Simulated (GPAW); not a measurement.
TaC:

```
Ta C
1.0
     0.00000    2.22300    2.22300
     2.22300    0.00000    2.22300
     2.22300    2.22300    0.00000
Ta C
1 1
Direct
  0.00000 0.00000 0.00000
  0.50000 0.50000 0.50000
```

Base run:

| Item | Value |
| --- | --- |
| Program | GPAW 26.7.0 |
| Functional | PBE |
| Potentials or basis | GPAW PAW data sets (gpaw-data 1.2.1) |
| Cutoff | 800 eV |
| Basis | pw |
| k mesh | 10 × 10 × 10 |
| Occupations | fermi-dirac, width 0.05 eV |
| Spin | no spin polarisation |

Its results: pressure 7.3 GPa.

Task: The run is repeated on the same cell with these changes: functional from PBE to RPBE; potentials or basis from GPAW PAW data sets (gpaw-data 1.2.1) to the program's PAW data sets (release 1.2.1) made for this functional. What comes out?

Result: Pressure 12.3 GPa.

Wall-clock times with 2 atoms in the input: RPBE band structure, 50 s; PBE band structure, 50 s. They ran on one thread of Arm Neoverse V1. This isn't a like-for-like benchmark. The hosts were shared, so the times are rough.
